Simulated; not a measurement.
Set up this calculation, as the native input.

```yaml
Task: band structure
Functional: PBEsol
Potentials_or_basis: all-electron LAPW, relativistic spinors
Cutoff: 281 eV (chosen from the basis error)
Basis_error_allowed: 0.002 eV/atom
k_mesh: 6 × 6 × 4
Occupations: fermi-dirac, width 0.05 eV
Spin: spin-orbit coupling, no magnetisation
```

The system is PtS.

```
Pt S
1.0
     3.49446    0.00000    0.00000
     0.00000    3.49446    0.00000
     0.00000    0.00000    6.11629
Pt S
2 2
Direct
  0.00000 0.50000 0.00000
  0.50000 0.00000 0.50000
  0.00000 0.00000 0.25000
  0.00000 0.00000 0.75000
```

The cell comes from a database or a generator and needn't be the stable form of this composition.

These files were run (other wordings do the same):

input.yaml

```yaml
crystal:
  lattice:
    - [3.49446173, 0.0, 0.0]
    - [0.0, 3.49446173, 0.0]
    - [0.0, 0.0, 6.11629389]
  atoms:
    - { symbol: Pt, position: [0.0, 0.5, 0.0] }
    - { symbol: Pt, position: [0.5, 0.0, 0.5] }
    - { symbol: S, position: [0.0, 0.0, 0.25] }
    - { symbol: S, position: [0.0, 0.0, 0.75] }
kpoints:
  mp_grid: { grid: [6, 6, 4] }
  band_path:
    path:
      - [0.0, 0.0, 0.0]
      - [0.0, 0.5, 0.0]
      - [0.5, 0.5, 0.0]
      - [0.0, 0.0, 0.0]
      - [0.0, 0.0, 0.5]
      - [0.0, 0.5, 0.5]
      - [0.5, 0.5, 0.5]
      - [0.0, 0.0, 0.5]
    npoints: 10
scf:
  occupations: { method: fermi_dirac, width: 0.05 }
hamiltonian:
  xc: pbesol
  pseudopotentials: { kind: all_electron, lapw: { basis_error: 0.002 } }
magnetization:
  noncollinear: true
  spin_orbit: true
output:
  forces: true
  stress: true
  eigenvalues: true
```

Potentials or basis: all-electron LAPW, relativistic spinors.

Command:

```bash
$ dft run input.yaml --threads 2 --pin off --max-ram 8192MiB --backend cpu --events-out ev --progress --plain --runs-dir out
```

It gave:

```yaml
Pressure: -2.9 GPa
Band_gap_on_the_k_mesh: 0.38 eV, direct
Band_gap_along_the_path: 0.38 eV, direct
```

Run time: 6.9 min on 2 threads of Arm Neoverse V1, on a shared host, peak memory 1.2 GiB.
